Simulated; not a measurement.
In₃GaN₄: opening a crack plane

In₃GaN₄, P3m1, a = 3.447 Å, c = 11.235 Å. The structure is a Materials Project entry; whether it is the stable form wasn't checked. The program: PBEsol, PAW, 420 eV, Γ-centred 13×13×4 mesh on 8 atoms, Gaussian smearing 0.15 eV; no spin polarisation. One cut on (001) per cell of 8 atoms is opened rigidly by x, between planes of N and In that stand 2.18 Å apart; y is the energy per area (10.288 Å², 1 eV/Å² = 16.02 J/m²).

| x (Å) | y (J/m²) |
| --- | --- |
| 0.00 | 0.000 |
| 0.25 | 0.352 |
| 0.50 | ? |
| 0.75 | 1.731 |
| 1.00 | 2.363 |
| 1.50 | 3.315 |
| 2.00 | 3.882 |
| 3.00 | 4.297 |
| 4.50 | 4.407 |
| 6.00 | 4.439 |

Fit the universal binding curve y = W[1 − (1 + x/l) e^(−x/l)] to the other rows, give the peak stress, and predict the missing value.

Least squares gives W = 4.43 J/m² and l = 0.557 Å. The stress dy/dx peaks at x = l with W/(e l) = 29.3 GPa, for rigid faces. At x = 0.50: x/l = 0.898, y = 1.004 J/m². The run gave 1.026 J/m², so the fit is 0.022 J/m² too low, a small miss on the scale of the series.

Cost: 12 runs of about 9.8 core-minutes in all, on Oxide Virtual Turin-like Processor (Zen 5) (shared hosts).